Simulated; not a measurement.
SnS: input, output and frames of a trajectory

The calculation used an electronic-structure code, DFT PBEsol, scalar-relativistic, plane waves, PAW. Settings: plane waves to 420 eV, k-mesh 2×2×1 (shifted by 0.5, 0.5, 0.0 steps), Fermi–Dirac smearing 0.026 eV. The mesh is coarse. No spin polarisation.

16 atoms, starting at 1.00 times the perfect crystal's volume (space group Pnma); Langevin thermostat at 300 K (friction 0.02 fs⁻¹), fixed cell; 300 steps of 3 fs. The run is short and not equilibrated.

The calculation finished and met its thresholds.

It took 9.6 min on 4 threads of Arm Neoverse V1, on a shared host, peak memory 0.71 GiB.

Command:
```bash
dft run input.yaml --threads 4 --pin off --max-ram 9216MiB --backend cpu --events-out ev --progress --plain --runs-dir out
```

Input:
```yaml
crystal:
  lattice:
    - [0.0, 3.9844085433, -4.2315422556]
    - [0.0, 3.9844085433, 4.2315422556]
    - [11.0967528072, 0.0, 0.0]
  atoms:
    - { symbol: Sn, position: [0.0699152782, 0.1800847218, 0.1185767312] }
    - { symbol: Sn, position: [0.5699152782, 0.6800847218, 0.1185767312] }
    - { symbol: Sn, position: [0.0699152782, 0.6800847218, 0.3814232688] }
    - { symbol: Sn, position: [0.5699152782, 0.1800847218, 0.3814232688] }
    - { symbol: Sn, position: [0.9300847218, 0.3199152782, 0.6185767312] }
    - { symbol: Sn, position: [0.4300847218, 0.8199152782, 0.6185767312] }
    - { symbol: Sn, position: [0.9300847218, 0.8199152782, 0.8814232688] }
    - { symbol: Sn, position: [0.4300847218, 0.3199152782, 0.8814232688] }
    - { symbol: S, position: [0.887623258, 0.362376742, 0.8533462265] }
    - { symbol: S, position: [0.387623258, 0.862376742, 0.8533462265] }
    - { symbol: S, position: [0.887623258, 0.862376742, 0.6466537735] }
    - { symbol: S, position: [0.387623258, 0.362376742, 0.6466537735] }
    - { symbol: S, position: [0.112376742, 0.137623258, 0.3533462265] }
    - { symbol: S, position: [0.612376742, 0.637623258, 0.3533462265] }
    - { symbol: S, position: [0.112376742, 0.637623258, 0.1466537735] }
    - { symbol: S, position: [0.612376742, 0.137623258, 0.1466537735] }
basis:
  ecutwfc: 420
kpoints:
  mp_grid: { grid: [2, 2, 1], shift: [0.5, 0.5, 0.0] }
hamiltonian:
  xc: pbesol
scf:
  occupations: { method: fermi_dirac, width: 0.0259 }
  lower_state_search: "off"
  convergence: { dr2_threshold: 1.0e-07 }
output:
  forces: true
  stress: true
md:
  timestep: 3.0
  n_steps: 300
  ensemble: nvt_langevin
  temperature: 300.0
  initial_velocities: maxwell_boltzmann
  seed: 83951
  friction: 0.02
```

Output (its end):
```
...
md step   300: t =   900.00 fs T =   378.7 K  F+E_penalty+E_count = -54685.35953252 eV  E_kin = 0.783290 eV  P_inst = 0.0328 GPa (6 SCF iters)
SCF converged after 6 iterations
Free energy (F): -54685.359533 eV
Harris-Foulkes:  -54685.359533 eV  (|F-HF|=2.19e-9)
Internal energy: -54685.359533 eV  (E = F + TS)
E sigma→0 (E₀):  -54685.359533 eV
Fermi energy:    8.919356 eV
--- Per-component energies (eV) ---
  E_band       = -752.114770
  E_kinetic    = 2334.771677
  E_local      = -8366.214993  (includes V_loc(G=0)·N_el)
  E_nonlocal   = -15.331900
  E_hartree    = 4806.750570
  E_xc         = -3808.283467
  E_vxc        = -1478.610135  (∫ρ·V_xc dr)
  E_paw        = -37171.320541  (= ΣΔE_a)
  E_vpaw       = -2840.230641  (= ΣTr[D̂ρ^β])
  E_aug_tail   = 0.000009  (compensation charges beyond the density's cutoff)
  E_ewald      = -12468.505201
  E_core_change = 2.774313  (= ΣΔE_core)
  E_smearing   = -0.000000  (= −TS)
  E_closure    = -0.000000  (closes the sum)
  Σ components = -54685.359533   (vs F -54685.359533, Δ=0.00e0)
--- Forces (eV/Å), atoms counted from 1 ---
  atom   1  Sn    -0.31055520     0.36108097     0.39211409
  atom   2  Sn     0.22879560     0.61281873    -0.15292528
  atom   3  Sn     0.03335524     0.38294208     0.16493877
  atom   4  Sn    -0.35154099    -0.17103712     0.00611051
  atom   5  Sn     0.07115792    -0.23562585    -0.03892535
  atom   6  Sn    -0.25009016    -0.52738808     0.00279564
  atom   7  Sn    -0.23034356     0.05739883    -0.09049390
  atom   8  Sn    -0.15001651     0.75226319    -0.12676748
  atom   9  S      0.11442344    -0.50983957     0.72476582
  atom  10  S     -0.11735566    -0.12026909     0.09140550
  atom  11  S      0.12673776     0.20939127    -0.33399778
  atom  12  S      0.59654407     0.14574664     0.04023924
  atom  13  S      0.04005451    -0.03349020    -0.37009170
  atom  14  S     -0.15180175    -0.11326399    -0.11194820
  atom  15  S      0.15458893    -0.61395072     0.03024074
  atom  16  S      0.19604334    -0.19677370    -0.22746777
  max |Σ_I F_I| component: 7.15e-6 eV/Å
--- Stress (GPa, compression-positive) ---
        4.445384       0.083826       0.603570
        0.083826      -0.766641      -0.259070
        0.603570      -0.259070      -4.251233
  P = ⅓ Tr σ = -0.1908 GPa (-1.908 kbar)
--- MD trajectory: 300 steps, t = 0.0 → 900.0 fs ---
  final state: T = 378.7 K   F+E_penalty+E_count = -54685.35953252 eV   E_kin = 0.783290 eV
```

Frames along the run (Å, eV/Å; dE is the potential energy from the first frame):

```xyz
16
Lattice="0.000 3.984 -4.232 0.000 3.984 4.232 11.097 0.000 0.000" Properties=species:S:1:pos:R:3:forces:R:3 pbc="T T T" time_fs=0.00 dE_eV=0.0000 T_K=281
Sn    1.316    0.996    0.466    0.260    0.000   -0.128
Sn    1.316    4.981    0.466    0.260    0.000   -0.128
Sn    4.233    2.988    2.582   -0.260    0.000   -0.128
Sn    4.233    2.988   -1.650   -0.260    0.000   -0.128
Sn    6.864    4.981   -2.582    0.260    0.000    0.128
Sn    6.864    4.981    1.650    0.260    0.000    0.128
Sn    9.781    6.973   -0.466   -0.260    0.000    0.128
Sn    9.781    2.988   -0.466   -0.260    0.000    0.128
S     9.469    4.981   -2.223    0.551    0.000   -0.075
S     9.469    4.981    2.009    0.551    0.000   -0.075
S     7.176    6.973   -0.107   -0.551    0.000   -0.075
S     7.176    2.988   -0.107   -0.551    0.000   -0.075
S     3.921    0.996    0.107    0.551    0.000    0.075
S     3.921    4.981    0.107    0.551    0.000    0.075
S     1.627    2.988    2.223   -0.551    0.000    0.075
S     1.627    2.988   -2.009   -0.551    0.000    0.075
16
Lattice="0.000 3.984 -4.232 0.000 3.984 4.232 11.097 0.000 0.000" Properties=species:S:1:pos:R:3:forces:R:3 pbc="T T T" time_fs=75.00 dE_eV=0.0277 T_K=295
Sn    1.342    0.990    0.469    0.648    0.517   -0.186
Sn    1.442    5.012    0.406    0.125    0.005    0.036
Sn    4.345    2.807    2.541   -0.839    0.541    0.006
Sn    4.102    2.927   -1.666   -0.327    0.098   -0.267
Sn    6.950    5.081   -2.576    0.646   -0.217   -0.014
Sn    6.920    4.899    1.669    0.668    0.404    0.048
Sn    9.843    7.080   -0.352   -0.785   -0.198   -0.170
Sn    9.755    3.083   -0.436   -0.398   -0.222    0.082
S     9.775    5.056   -2.202   -0.778    0.096   -0.181
S     9.676    4.982    1.926   -0.440    0.164    0.068
S     7.010    7.098   -0.112    0.529   -0.340   -0.057
S     7.020    3.011   -0.265    0.155    0.122   -0.001
S     4.149    0.974    0.060   -0.401   -0.182    0.317
S     4.067    4.986    0.162    0.079   -0.184    0.132
S     1.552    3.109    2.327    0.231   -0.197   -0.093
S     1.316    3.094   -2.007    0.885   -0.406    0.279
16
Lattice="0.000 3.984 -4.232 0.000 3.984 4.232 11.097 0.000 0.000" Properties=species:S:1:pos:R:3:forces:R:3 pbc="T T T" time_fs=150.00 dE_eV=-0.2462 T_K=195
Sn    1.414    1.097    0.441    0.194   -0.396    0.010
Sn    1.485    4.904    0.418    0.381    0.237   -0.051
Sn    4.222    2.811    2.467   -0.166    0.220    0.126
Sn    4.050    2.875   -1.598    0.050   -0.174   -0.452
Sn    7.103    5.078   -2.581    0.104   -0.077    0.104
Sn    7.014    5.075    1.687   -0.219   -0.075    0.070
Sn    9.700    7.070   -0.256    0.371   -0.083   -0.012
Sn    9.663    3.050   -0.368   -0.140   -0.180    0.161
S     9.738    5.016   -2.036    0.033    0.171   -0.357
S     9.572    5.114    1.903    0.691   -0.217    0.176
S     7.173    6.979   -0.198   -0.706    0.325    0.000
S     7.043    3.247   -0.437   -0.030   -0.343    0.139
S     4.101    0.905    0.282    0.031   -0.114    0.026
S     4.191    4.758    0.213   -0.538    0.472    0.103
S     1.611    3.006    2.341   -0.247   -0.023   -0.053
S     1.407    2.939   -1.945    0.191    0.257    0.012
16
Lattice="0.000 3.984 -4.232 0.000 3.984 4.232 11.097 0.000 0.000" Properties=species:S:1:pos:R:3:forces:R:3 pbc="T T T" time_fs=225.00 dE_eV=-0.2845 T_K=250
Sn    1.411    1.097    0.496    0.233   -0.183   -0.246
Sn    1.625    4.883    0.313   -0.488    0.444    0.022
Sn    4.084    2.858    2.298    0.509    0.048    0.328
Sn    4.011    2.905   -1.734    0.465   -0.077   -0.209
Sn    7.144    5.026   -2.569   -0.670    0.070    0.168
Sn    7.003    5.033    1.746    0.360    0.016   -0.008
Sn    9.699    7.044   -0.272   -0.351   -0.024   -0.193
Sn    9.648    3.132   -0.453   -0.068   -0.309    0.228
S     9.675    5.096   -2.293    0.514   -0.018    0.104
S     9.709    5.021    1.930   -0.306    0.105    0.069
S     7.017    7.136   -0.326    0.406   -0.348    0.216
S     7.009    2.984   -0.223    0.213    0.217   -0.057
S     4.069    0.850    0.381   -0.070    0.091   -0.238
S     4.175    4.838    0.175    0.090    0.135   -0.057
S     1.554    3.122    2.378   -0.555   -0.209   -0.186
S     1.459    3.034   -1.964   -0.283    0.042    0.059
16
Lattice="0.000 3.984 -4.232 0.000 3.984 4.232 11.097 0.000 0.000" Properties=species:S:1:pos:R:3:forces:R:3 pbc="T T T" time_fs=300.00 dE_eV=-0.2949 T_K=247
Sn    1.433    1.033    0.429    0.103   -0.048   -0.187
Sn    1.641    4.860    0.240   -0.499    0.525    0.144
Sn    4.142    2.920    2.304   -0.206    0.019    0.275
Sn    4.050    2.874   -1.720   -0.092    0.034   -0.248
Sn    7.022    5.015   -2.579    0.392   -0.027    0.100
Sn    7.052    4.995    1.853    0.497    0.036   -0.136
Sn    9.693    6.993   -0.196   -0.099   -0.041   -0.213
Sn    9.765    3.129   -0.384   -0.561   -0.232   -0.010
S     9.736    5.029   -2.345   -0.438    0.109    0.183
S     9.736    5.076    1.876   -0.459   -0.050    0.173
S     7.067    6.914   -0.284    0.014    0.155    0.262
S     7.013    3.040   -0.273    0.306   -0.146    0.090
S     4.108    0.952    0.182   -0.058   -0.212   -0.046
S     4.189    4.796    0.196    0.046    0.252   -0.188
S     1.510    3.081    2.325    0.219   -0.139   -0.207
S     1.339    3.100   -1.929    0.835   -0.234    0.005
16
Lattice="0.000 3.984 -4.232 0.000 3.984 4.232 11.097 0.000 0.000" Properties=species:S:1:pos:R:3:forces:R:3 pbc="T T T" time_fs=375.00 dE_eV=-0.2710 T_K=301
Sn    1.393    1.104    0.339    0.130   -0.279   -0.101
Sn    1.593    4.919    0.165   -0.251    0.158    0.165
Sn    4.186    2.890    2.361   -0.492    0.027    0.193
Sn    4.072    2.834   -1.651    0.354   -0.075   -0.414
Sn    7.012    4.936   -2.576    0.105    0.281    0.285
Sn    7.043    5.037    1.807   -0.073   -0.163    0.121
Sn    9.748    6.905   -0.052   -0.418    0.159   -0.355
Sn    9.638    3.093   -0.351    0.162   -0.207    0.106
S     9.638    5.064   -2.261    0.081   -0.255    0.131
S     9.628    4.963    1.925    0.226    0.107    0.137
S     7.036    6.939   -0.080    0.201    0.091   -0.177
S     7.077    3.146   -0.269   -0.368   -0.341    0.083
S     4.016    0.844    0.319    0.326    0.194   -0.271
S     4.150    4.853    0.085    0.110    0.169    0.130
S     1.437    2.937    2.306    0.526    0.228   -0.156
S     1.547    3.021   -2.064   -0.620   -0.095    0.123
16
Lattice="0.000 3.984 -4.232 0.000 3.984 4.232 11.097 0.000 0.000" Properties=species:S:1:pos:R:3:forces:R:3 pbc="T T T" time_fs=450.00 dE_eV=-0.1063 T_K=305
Sn    1.411    1.088    0.204    0.613   -0.344    0.160
Sn    1.513    4.896    0.151    0.069    0.272    0.221
Sn    4.101    2.928    2.470    0.163    0.278   -0.118
Sn    4.158    3.000   -1.594   -0.195   -0.392   -0.539
Sn    6.973    5.130   -2.420   -0.040   -0.494    0.340
Sn    7.069    5.050    1.800   -0.503   -0.235    0.066
Sn    9.775    6.997   -0.158   -0.544   -0.054   -0.130
Sn    9.605    3.009   -0.409   -0.287    0.008    0.049
S     9.555    5.065   -2.250    0.426   -0.249    0.078
S     9.593    4.845    1.933    0.525    0.342    0.074
S     7.122    7.061   -0.034   -0.036   -0.210   -0.027
S     6.900    2.811   -0.124    0.455    0.770   -0.283
S     4.137    0.874    0.283   -0.691    0.199   -0.201
S     4.156    4.974    0.071   -0.404    0.022    0.479
S     1.516    3.054    2.314   -0.219   -0.237   -0.191
S     1.311    2.876   -2.012    0.669    0.324    0.024
16
Lattice="0.000 3.984 -4.232 0.000 3.984 4.232 11.097 0.000 0.000" Properties=species:S:1:pos:R:3:forces:R:3 pbc="T T T" time_fs=525.00 dE_eV=-0.2496 T_K=270
Sn    1.444    1.033    0.207   -0.011   -0.106    0.052
Sn    1.439    4.947    0.106   -0.479   -0.044    0.271
Sn    4.016    2.948    2.445    0.079    0.191    0.023
Sn    4.095    2.981   -1.695   -0.278    0.049   -0.359
Sn    6.864    5.219   -2.352    0.691   -0.470    0.036
Sn    7.034    5.083    1.963    0.350   -0.045   -0.060
Sn    9.762    6.924   -0.280   -0.549    0.156    0.151
Sn    9.553    2.970   -0.295    0.285    0.258    0.269
S     9.599    4.955   -2.139   -0.311    0.120   -0.099
S     9.704    5.089    2.061   -0.504   -0.446   -0.099
S     7.079    6.943    0.025   -0.039    0.361   -0.100
S     6.976    3.150   -0.065   -0.228   -0.193    0.031
S     4.079    1.067    0.152   -0.059   -0.412    0.103
S     3.949    4.826    0.287    0.765    0.345   -0.076
S     1.449    2.850    2.317   -0.052    0.505   -0.253
S     1.414    3.087   -2.051    0.343   -0.270    0.111
16
Lattice="0.000 3.984 -4.232 0.000 3.984 4.232 11.097 0.000 0.000" Properties=species:S:1:pos:R:3:forces:R:3 pbc="T T T" time_fs=600.00 dE_eV=-0.3177 T_K=300
Sn    1.382    1.051    0.093    0.079   -0.141    0.014
Sn    1.480    4.856    0.078   -0.070    0.494    0.168
Sn    3.960    2.932    2.408   -0.244    0.006   -0.140
Sn    4.027    3.020   -1.747    0.506   -0.214   -0.384
Sn    6.849    5.199   -2.249   -0.105   -0.554    0.248
Sn    7.016    5.037    2.009    0.143    0.310    0.062
Sn    9.671    6.949   -0.261   -0.152   -0.098    0.181
Sn    9.499    2.873   -0.086    0.187    0.256   -0.063
S     9.396    5.001   -2.133    0.669   -0.176   -0.004
S     9.642    4.895    1.998   -0.125    0.125    0.039
S     7.062    7.058    0.000   -0.382   -0.005   -0.054
S     6.953    3.115    0.174   -0.281   -0.036   -0.449
S     3.999    0.901   -0.016   -0.037    0.157    0.298
S     4.098    4.844    0.283   -0.178    0.127   -0.070
S     1.291    3.070    2.059    0.480   -0.130    0.127
S     1.481    3.065   -2.042   -0.489   -0.120    0.027
16
Lattice="0.000 3.984 -4.232 0.000 3.984 4.232 11.097 0.000 0.000" Properties=species:S:1:pos:R:3:forces:R:3 pbc="T T T" time_fs=675.00 dE_eV=-0.2806 T_K=377
Sn    1.481    0.915    0.008   -0.205    0.042    0.202
Sn    1.495    4.937    0.088    0.053   -0.056    0.163
Sn    4.024    2.781    2.329   -0.125    0.473   -0.054
Sn    4.132    2.908   -1.765   -0.500    0.188   -0.389
Sn    6.797    4.988   -2.182    0.793   -0.210   -0.070
Sn    7.005    5.006    2.088    0.025   -0.202   -0.025
Sn    9.603    6.894   -0.242   -0.251    0.077    0.270
Sn    9.423    2.938   -0.067    0.319    0.112   -0.008
S     9.562    4.917   -2.139   -0.520    0.121    0.014
S     9.603    5.057    2.114   -0.049   -0.268   -0.054
S     6.919    6.840    0.129    0.316    0.387   -0.221
S     6.836    3.006    0.025    0.208   -0.158    0.091
S     4.069    1.019   -0.023    0.124   -0.609    0.397
S     4.112    4.817    0.314   -0.238    0.153   -0.203
S     1.435    3.114    2.116   -0.084   -0.413    0.088
S     1.461    2.866   -1.863    0.135    0.365   -0.202
16
Lattice="0.000 3.984 -4.232 0.000 3.984 4.232 11.097 0.000 0.000" Properties=species:S:1:pos:R:3:forces:R:3 pbc="T T T" time_fs=750.00 dE_eV=-0.1156 T_K=308
Sn    1.524    0.853   -0.036   -0.099    0.249    0.254
Sn    1.448    5.050    0.110    0.220   -0.428    0.259
Sn    4.075    2.787    2.298    0.047    0.242   -0.218
Sn    4.062    2.968   -1.853   -0.575   -0.280   -0.126
Sn    6.847    4.866   -2.143    0.242    0.488   -0.512
Sn    6.970    4.927    2.069   -0.019    0.016   -0.007
Sn    9.593    6.916   -0.134   -0.209    0.073    0.171
Sn    9.391    3.135   -0.080    0.191   -0.856    0.264
S     9.431    4.843   -1.991    0.466    0.413   -0.441
S     9.577    4.882    2.119   -0.068    0.173    0.016
S     6.985    6.891    0.065    0.023    0.111   -0.076
S     6.763    3.050   -0.339    0.378   -0.606    0.779
S     4.158    0.836   -0.062   -0.439    0.272    0.162
S     4.109    4.904    0.104   -0.461   -0.024    0.019
S     1.471    2.793    2.316   -0.187    0.343   -0.320
S     1.351    2.955   -1.887    0.490   -0.186   -0.225
16
Lattice="0.000 3.984 -4.232 0.000 3.984 4.232 11.097 0.000 0.000" Properties=species:S:1:pos:R:3:forces:R:3 pbc="T T T" time_fs=825.00 dE_eV=-0.2857 T_K=493
Sn    1.502    0.897   -0.083   -0.076    0.023    0.215
Sn    1.389    5.021    0.099    0.036   -0.364   -0.077
Sn    4.061    2.782    2.212    0.047    0.351    0.021
Sn    3.996    2.965   -1.996    0.476   -0.149    0.038
Sn    6.927    4.934   -2.161    0.268    0.103   -0.050
Sn    6.999    4.951    2.070   -0.191    0.025   -0.062
Sn    9.598    6.920   -0.042    0.573    0.056   -0.091
Sn    9.398    2.951   -0.152    1.092    0.016    0.123
S     9.542    5.018   -2.126    0.015   -0.260   -0.027
S     9.578    4.890    1.904    0.192    0.062    0.230
S     7.110    7.175   -0.062   -0.872   -0.496    0.076
S     6.926    2.952   -0.021   -0.781    0.175    0.025
S     4.102    0.971    0.226    0.026   -0.204   -0.336
S     3.980    4.831    0.104    0.321    0.254   -0.083
S     1.511    2.811    2.014   -0.508    0.219    0.145
S     1.482    2.839   -2.018   -0.618    0.191   -0.147
16
Lattice="0.000 3.984 -4.232 0.000 3.984 4.232 11.097 0.000 0.000" Properties=species:S:1:pos:R:3:forces:R:3 pbc="T T T" time_fs=900.00 dE_eV=-0.1583 T_K=379
Sn    1.520    0.825   -0.175   -0.311    0.361    0.392
Sn    1.357    4.761    0.050    0.229    0.613   -0.153
Sn    3.997    2.815    2.053    0.033    0.383    0.165
Sn    4.090    3.028   -2.041   -0.352   -0.171    0.006
Sn    6.996    5.118   -2.146    0.071   -0.236   -0.039
Sn    7.030    5.100    2.090   -0.250   -0.527    0.003
Sn    9.615    6.951   -0.084   -0.230    0.057   -0.090
Sn    9.487    2.848   -0.256   -0.150    0.752   -0.127
S     9.575    5.136   -2.595    0.114   -0.510    0.725
S     9.637    5.058    1.899   -0.117   -0.120    0.091
S     6.959    6.952    0.209    0.127    0.209   -0.334
S     6.810    2.929    0.048    0.597    0.146    0.040
S     4.069    0.928    0.099    0.040   -0.033   -0.370
S     4.016    4.946    0.038   -0.152   -0.113   -0.112
S     1.384    3.079    2.077    0.155   -0.614    0.030
S     1.417    3.020   -1.958    0.196   -0.197   -0.227
```